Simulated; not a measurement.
# SrFeO3 (Pm-3m): a series of runs

One crystal, SrFeO3, is run at these levels: PBEsol, PBE; tasks: single point, relaxation of cell and atoms.

Program: an electronic-structure code. These are calculated values, not measurements. Logs are shortened: lines on timing, memory, paths and dates and some standing lists are left out, and cuts for length are marked.

**1. The structure**

The structure is cubic, space group Pm-3m (No. 221). The conventional cell has a = 3.829 Å, b = 3.829 Å, c = 3.829 Å, α = 90.00°, β = 90.00°, γ = 90.00°. Sr (site symmetry m-3m) has 12 O at 2.71 Å as nearest neighbours. Fe (site symmetry m-3m) is surrounded by 6 O at 1.91 Å. Around O (site symmetry 4/mmm) lie 2 Fe at 1.91 Å.

The cell is a database's computed one.

**2. Single point, PBEsol, collinear spin, ferromagnetic start**

File input.yaml:

```yaml
crystal:
  lattice:
    - [3.8288137933, 0.0, 0.0]
    - [0.0, 3.8288137933, 0.0]
    - [0.0, 0.0, 3.8288137933]
  atoms:
    - { symbol: Sr, position: [0.0, 0.0, 0.0] }
    - { symbol: Fe, position: [0.5, 0.5, 0.5], spin: 3.0 }
    - { symbol: O, position: [0.5, 0.5, 0.0] }
    - { symbol: O, position: [0.5, 0.0, 0.5] }
    - { symbol: O, position: [0.0, 0.5, 0.5] }
hamiltonian:
  xc: pbesol
  pseudopotentials: { kind: paw }
magnetization:
  spin_polarized: true
kpoints:
  mp_grid: { grid: [5, 5, 5] }
scf:
  occupations: { method: fermi_dirac, width: 0.05 }
output:
  forces: true
  stress: true
  eigenvalues: true
```

Potentials or basis: built-in PAW.

Command:

```
$ dft run input.yaml --threads 2 --pin off --max-ram 5632MiB --backend cpu --events-out ev --progress --plain --runs-dir out
```

The program printed:

```text
Warning: RAYON_NUM_THREADS=2 ignored (pool sized by the plan → 2); use --threads N
Engine: dft, x86_64-unknown-linux-gnu
Pseudopotentials: kind: paw
Pseudopotential: Sr, paw, valence charge 10, recommended cutoff 420 eV (normal), Sr.paw
Pseudopotential: Fe, paw, valence charge 16, recommended cutoff 420 eV (normal), Fe.paw
Pseudopotential: O, paw, valence charge 6, recommended cutoff 420 eV (normal), O.paw
Functional definition: PBEsol
  exchange = pbesol_x
  correlation = pbesol_c
Crystal: 5 atoms, lattice volume = 56.130 Å³
Basis set: ecut = 420 eV, 1045 PW (Γ), exchange–correlation on 54×54×54 points (8 copies of the dense FFT grid, shifted against one another)
Bands: 29, of which v1, the nominal top of the filled ones, is band 22 counted from 1 (21 counted from 0)
Symmetry: 48 space group operations
Space group: Pm-3m (ITA 221), of the structure as read, at distance tolerance 3.8e-5 Å
Magnetic group: BNS 221.92 (UNI 1594), of the structure as read, at distance tolerance 3.8e-5 Å
k-points: 10 of 125
Non-local potential: Sr, projectors of the file, l = 0: 3, l = 1: 2, l = 2: 2
Non-local potential: Fe, projectors of the file, l = 0: 3, l = 1: 2, l = 2: 3, l = 3: 1
Non-local potential: O, projectors of the file, l = 0: 2, l = 1: 2, l = 2: 1
PAW form: soft (Blöchl's): semilocal exchange-correlation on the pseudo side does not see the compensation charge
PAW frozen core: Sr, regenerated for the run's functional, and the local potential with it (the file was generated under x = pbe(κ = 0.804, μ = 0.2195149727645171), c = pbe(β = 0.06672455060314922))
PAW frozen core: Fe, regenerated for the run's functional, and the local potential with it (the file was generated under x = pbe(κ = 0.804, μ = 0.2195149727645171), c = pbe(β = 0.06672455060314922))
PAW frozen core: O, regenerated for the run's functional, and the local potential with it (the file was generated under x = pbe(κ = 0.804, μ = 0.2195149727645171), c = pbe(β = 0.06672455060314922))
PAW one-centre angular grid: Sr, 110 points (default); XC on 64 Gauss nodes
PAW one-centre angular grid: Fe, 590 points (default); XC on 64 Gauss nodes
PAW one-centre angular grid: O, 110 points (default); XC on 64 Gauss nodes
Initial density: superposition of atomic densities (chi_scale 0.1, normalization cell, long waves kept (reshape's long-wave potential 0.00 eV rms))
Starting moments: Σ|m| = 3 μB on 1 of 5 sites
Initial wavefunctions: pseudopotential atomic-orbital guess
Functional: x = pbesol(κ = 0.804, μ = 0.12345679012345678), c = pbesol(β = 0.046)
SCF iter   1: F=—  HF=-9626.970196 eV  |F-HF|=—  |Δ(HF+E_count)|=         —  Δρ=4.15e-2 (↑4.15e-2 ↓3.93e-2)  dr2=2.28e0  dr2_m=1.93e-1  M=3.093 μB ∫|m|=3.220 μB  β_m=0.30  ethr=3.10e-3  ⟨swp⟩=7.4  Hψ=2852  notcnv=0
Mixer restart at iter 1: flushing history
[... 11 lines left out ...]
SCF iter  10: F=—  HF=-9626.367575 eV  |F-HF|=—  |Δ(HF+E_count)|=   2.62e-4  Δρ=1.52e-5 (↑1.52e-5 ↓1.37e-5)  dr2=3.80e-7  dr2_m=2.93e-8  M=3.101 μB ∫|m|=3.223 μB  β_m=0.97  ethr=2.49e-8  ⟨swp⟩=2.0  Hψ=928  notcnv=0  defer=12
SCF iter  11: F=—  HF=-9626.367575 eV  |F-HF|=—  |Δ(HF+E_count)|=   1.21e-8  Δρ=2.32e-6 (↑2.32e-6 ↓2.01e-6)  dr2=7.33e-9  dr2_m=5.80e-10  M=3.101 μB ∫|m|=3.223 μB  β_m=0.99  ethr=8.64e-10  ⟨swp⟩=2.1  Hψ=854  notcnv=0  defer=12
SCF iter  12: F=-9626.367575 eV  HF=-9626.367575 eV  |F-HF|=5.36e-9  |Δ(HF+E_count)|=   4.39e-9  Δρ=1.92e-6 (↑1.55e-6 ↓1.92e-6)  dr2=6.78e-9  dr2_m=4.90e-11  M=3.101 μB ∫|m|=3.223 μB  ethr=1.67e-11  ⟨swp⟩=5.9  Hψ=2111  notcnv=0
SCF 1 converged in 12 iterations: F = -9626.367575 eV  dr2 = 6.78e-9
SCF converged after 12 iterations
Magnetization: 3.1010 μB (23.5505 up, 20.4495 down)
Absolute magnetization: 3.2351 μB (∫|ρ↑−ρ↓|, with the PAW one-centre terms)
Spin contamination: 0.0554 ħ² per cell (⟨S²⟩ above its minimum at these occupations)
Per-site moments (μB) at R_I (Å): [(0.01044825323666485, 1.116794331321495), (2.44063627101514, 0.789692844868125), (0.11896649193314049, 0.789692844868125), (0.11896649193314061, 0.789692844868125), (0.11896649193314077, 0.789692844868125)]
Free energy (F): -9626.367575 eV
Harris-Foulkes:  -9626.367575 eV  (|F-HF|=5.36e-9)
Internal energy: -9626.347069 eV  (E = F + TS)
E sigma→0 (E₀):  -9626.357322 eV
Entropy (-TS):   -0.020506 eV (-4.101 meV/atom)
Fermi energy:    11.068903 eV
--- Per-component energies (eV) ---
  E_band       = -354.775479
  E_kinetic    = 1112.203259
  E_local      = -4343.911992  (includes V_loc(G=0)·N_el)
  E_nonlocal   = 565.639463
  E_hartree    = 1670.366071
  E_xc         = -507.287603
  E_vxc        = -593.458935  (∫ρ·V_xc dr)
  E_paw        = -4430.776324  (= ΣΔE_a)
  E_vpaw       = -435.993270  (= ΣTr[D̂ρ^β])
  E_aug_tail   = 0.008526  (compensation charges beyond the density's cutoff)
  E_ewald      = -3693.007883
  E_core_change = 0.419413  (= ΣΔE_core)
  E_smearing   = -0.020506  (= −TS)
  E_closure    = -0.000000  (closes the sum)
  Σ components = -9626.367575   (vs F -9626.367575, Δ=0.00e0)
--- Forces (eV/Å), atoms counted from 1 ---
  atom   1  Sr    -0.00000000    -0.00000000    -0.00000000
  atom   2  Fe     0.00000000    -0.00000000    -0.00000000
  atom   3  O      0.00000000     0.00000000     0.00000000
  atom   4  O      0.00000000    -0.00000000    -0.00000000
  atom   5  O      0.00000000     0.00000000     0.00000000
  max |Σ_I F_I| component: 1.60e-28 eV/Å
--- Stress (GPa, compression-positive) ---
       -7.059796       0.000000       0.000000
        0.000000      -7.059796       0.000000
        0.000000       0.000000      -7.059796
  P = ⅓ Tr σ = -7.0598 GPa (-70.598 kbar)
--- Band table (eV; the first three rows and the last of 20) ---
  k-point 0 ↑: bands = ["-78.7521", "-44.8738", "-44.8738", "-44.8738", "-21.9363", "-7.8877", "-6.3499", "-6.3499", "-3.9842", "-3.9842", "-3.9842", "6.2320", "6.2320", "6.2320", "7.4569", "7.4569", "7.4569", "8.8666", "8.8666", "8.8666", "8.9084", "8.9084", "9.6358", "9.6358", "9.6358", "15.8441", "15.8441", "16.8527", "18.6189"]
  k-point 1 ↑: bands = ["-78.7522", "-44.8745", "-44.8738", "-44.8738", "-21.9248", "-7.8753", "-6.4757", "-6.3342", "-3.9576", "-3.9576", "-3.7549", "5.4166", "6.1995", "6.1995", "7.0594", "7.0594", "7.4667", "8.2677", "8.5383", "8.9147", "9.0775", "9.0775", "9.7190", "9.7190", "10.5729", "16.5118", "16.5221", "17.7653", "18.6719"]
  k-point 2 ↑: bands = ["-78.7522", "-44.8756", "-44.8737", "-44.8737", "-21.9059", "-7.9125", "-6.5453", "-6.3084", "-3.9139", "-3.9139", "-3.4562", "4.4485", "6.2142", "6.2142", "6.5170", "6.5170", "7.4827", "7.5986", "8.0928", "8.9163", "9.1175", "9.1175", "10.0141", "10.0141", "11.4365", "17.6354", "17.8171", "18.7640", "19.9359"]
  k-point 9 ↓: bands = ["-75.6538", "-41.8577", "-41.8577", "-41.8577", "-21.8471", "-6.5975", "-6.3043", "-6.3043", "-4.1897", "-4.1897", "-4.0046", "4.1939", "5.6129", "5.6129", "6.3443", "6.5579", "6.5579", "10.1128", "10.1128", "10.2904", "12.0633", "12.0964", "12.0964", "14.8982", "14.8982", "17.9659", "18.0728", "18.0728", "20.2805"]
```

Run time: 2.1 s. Hardware: 2 threads of Intel Xeon Platinum 8259CL at 2.50GHz (Skylake/Cascade Lake), shared host; peak memory 0.4 GiB.

Results:

* Free energy: -9626.3676 eV
* Pressure: -7.1 GPa
* Band gap on the k mesh: none (metal or under the smearing width)
* Net moment: 3.10 μB per cell
* Absolute moment: 3.24 μB per cell
* Site moments: Sr +0.01; Fe +2.44; O +0.12 μB

Levels at points of the mesh, in eV from the Fermi level:
Spin up:
| k point | band 21 | band 22 | band 23 | band 24 | band 25 | band 26 | band 27 | band 28 |
| --- | --- | --- | --- | --- | --- | --- | --- | --- |
| (0.00, 0.00, 0.00) | -2.16 | -2.16 | -1.43 | -1.43 | -1.43 | 4.78 | 4.78 | 5.78 |
Spin down:
```csv
k point,band 18,band 19,band 20,band 21,band 22,band 23
"(0.00, 0.00, 0.00)",-1.23,-1.23,-1.23,-0.89,-0.89,-0.89
```

Caveat: the pressure holds a Pulay correction of +0.7 GPa for the finite cutoff; a cell with one magnetic atom can't hold antiferromagnetic order, which such compounds often take; semilocal functionals often make such compounds metallic where correlation or magnetic order opens a gap, which also shifts bond lengths; the PAW data sets come from PBE, with cores solved anew for the run's functional, which leaves a small shift of forces and pressure. With open d or f shells a metallic result of PBEsol can be an artefact of self-interaction; +U or a hybrid may open a gap.

**3. Relaxation of cell and atoms, PBE, collinear spin, ferromagnetic start, target pressure 10 GPa, at which the enthalpy is minimised**

Edit input.yaml of step 2 so:

```diff
@@ -12,3 +12,3 @@
 hamiltonian:
-  xc: pbesol
+  xc: pbe
   pseudopotentials: { kind: paw }
@@ -24 +24,5 @@
   eigenvalues: true
+relax:
+  f_tol: 0.01
+  max_steps: 40
+  cell: { stress_tol: 0.05, p_target: 10.0 }
```

Potentials or basis: built-in PAW.

Command:

```
$ dft run input.yaml --threads 2 --pin off --max-ram 5632MiB --backend cpu --events-out ev --progress --plain --runs-dir out
```

The program printed:

```text
Warning: RAYON_NUM_THREADS=2 ignored (pool sized by the plan → 2); use --threads N
[... 5 set-up lines as earlier in the session ...]
Functional definition: PBE
  parameter kappa = 0.804
  parameter beta = 0.06672455060314922
  exchange = pbe_x(kappa = kappa, mu = beta*pi^2/3)
  correlation = pbe_c(beta = beta)
Crystal: 5 atoms, lattice volume = 56.130 Å³
Basis set: ecut = 420 eV, 1045 PW (Γ), exchange–correlation on 54×54×54 points (8 copies of the dense FFT grid, shifted against one another)
Bands: 29, of which v1, the nominal top of the filled ones, is band 22 counted from 1 (21 counted from 0)
[... 2 set-up lines as earlier in the session ...]
Magnetic group: BNS 221.92 (UNI 1594), of the structure as read, at distance tolerance 3.8e-5 Å
[... 154 lines left out ...]
  atom   4  O      0.00000000     0.00000000     0.00000000
  atom   5  O      0.00000000     0.00000000     0.00000000
  max |Σ_I F_I| component: 1.04e-28 eV/Å
--- Stress (GPa, compression-positive) ---
        9.995731       0.000000       0.000000
        0.000000       9.995731      -0.000000
       -0.000000      -0.000000       9.995731
  P = ⅓ Tr σ = 9.9957 GPa (99.957 kbar)
--- Band table (eV; the first three rows and the last of 20) ---
  k-point 0 ↑: bands = ["-78.0400", "-44.0362", "-44.0362", "-44.0362", "-20.9518", "-7.2476", "-5.6403", "-5.6403", "-2.9930", "-2.9930", "-2.9930", "7.1168", "7.1168", "7.1168", "8.3962", "8.3962", "8.3962", "9.7344", "9.7344", "9.7344", "10.0957", "10.0957", "10.6170", "10.6170", "10.6170", "16.9877", "16.9877", "18.5683", "19.8318"]
  k-point 1 ↑: bands = ["-78.0400", "-44.0371", "-44.0362", "-44.0362", "-20.9370", "-7.2426", "-5.7670", "-5.6225", "-2.9612", "-2.9612", "-2.7370", "6.2802", "7.0713", "7.0713", "7.9436", "7.9436", "8.4071", "9.2335", "9.3895", "9.9937", "9.9937", "10.1026", "10.7096", "10.7096", "11.7925", "17.6952", "17.7001", "19.4853", "19.8815"]
  k-point 2 ↑: bands = ["-78.0400", "-44.0385", "-44.0360", "-44.0360", "-20.9129", "-7.3017", "-5.8211", "-5.5935", "-2.9086", "-2.9086", "-2.4004", "5.2597", "7.0606", "7.0606", "7.3612", "7.3612", "8.4249", "8.4994", "8.9169", "10.0488", "10.0488", "10.1065", "11.0376", "11.0376", "12.7554", "18.8697", "19.1236", "19.9679", "21.3978"]
  k-point 9 ↓: bands = ["-74.9435", "-41.0266", "-41.0266", "-41.0266", "-20.8406", "-5.8930", "-5.5779", "-5.5779", "-3.2373", "-3.2373", "-3.0281", "4.9989", "6.3560", "6.3560", "7.1667", "7.3987", "7.3987", "11.0649", "11.0649", "11.2486", "13.1787", "13.2111", "13.2111", "16.2191", "16.2191", "19.2736", "19.3645", "19.3645", "21.5618"]
--- Relaxed structure (5 steps of the walk, 5 accepted, 2 SCFs on fresh bases) ---
  F+E_penalty+E_count = -9729.45254322 eV   max|allowed force component| = 1.306e-28 eV/Å   (the final SCF, on the basis selected at the relaxed cell)
  cell:  # Å, volume = 53.2271 Å³
    - [3.7616428380689033, -1.0913603018194335e-33, -3.8518598887744713e-34]
    - [-1.0913603018194335e-33, 3.7616428380689033, 6.419766481290786e-35]
    - [-3.8518598887744713e-34, 6.419766481290786e-35, 3.7616428380689033]
  atoms:
    - { symbol: Sr, position: [-4.560620017530448e-34, 1.922479334615906e-46, 1.341358828687185e-35] }
    - { symbol: Fe, position: [0.49999999999999994, 0.49999999999999994, 0.49999999999999994] }
    - { symbol: O, position: [0.49999999999999994, 0.49999999999999994, -2.0120382430280372e-35] }
    - { symbol: O, position: [0.49999999999999994, 1.6766985358515714e-35, 0.49999999999999994] }
    - { symbol: O, position: [2.1461741258963137e-34, 0.49999999999999994, 0.49999999999999994] }
```

It took 12 s on 2 threads of Intel Xeon Platinum 8259CL at 2.50GHz (Skylake/Cascade Lake), shared host; peak memory 0.41 GiB.

What came out:

| Property | Result |
| --- | --- |
| Free energy | -9729.4525 eV |
| Relaxed volume | 10.65 Å³/atom |
| Relaxed cell | a = 3.762 Å, b = 3.762 Å, c = 3.762 Å, α = 90.00°, β = 90.00°, γ = 90.00° |
| Space group after relaxing (to 0.05 Å) | Pm-3m (No. 221) |
| Energy change on relaxing (the enthalpy is what falls) | +17.5 meV/atom |
| Ionic steps | 7 |
| Pressure after relaxing | 10.0 GPa |
| Band gap on the k mesh | none (metal or under the smearing width) |
| Net moment | 3.09 μB per cell |
| Absolute moment | 3.21 μB per cell |
| Site moments | Sr +0.01; Fe +2.40; O +0.12 μB |

Step by step:
```tsv
step	energy change (eV)	largest force (eV/Å)	volume (Å³)
1	0.0000	0.0000	56.13
2	0.0441	0.0000	53.88
3	0.0765	0.0000	53.25
4	0.0735	0.0000	53.30
5	0.0831	0.0000	53.30
6	0.0876	0.0000	53.23
7	0.0876	0.0000	53.23
```

Final structure:
```
Sr Fe O
1.0
     3.76164    0.00000    0.00000
     0.00000    3.76164    0.00000
     0.00000    0.00000    3.76164
Sr Fe O
1 1 3
Cartesian
  0.0000 0.0000 0.0000
  1.8808 1.8808 1.8808
  1.8808 1.8808 0.0000
  1.8808 0.0000 1.8808
  0.0000 1.8808 1.8808
```

Caveat: the plane-wave basis is chosen anew once the cell has moved, so the energies of steps on either side of that aren't comparable; the pressure holds a Pulay correction of +0.7 GPa for the finite cutoff; a cell with one magnetic atom can't hold antiferromagnetic order, which such compounds often take; semilocal functionals often make such compounds metallic where correlation or magnetic order opens a gap, which also shifts bond lengths.
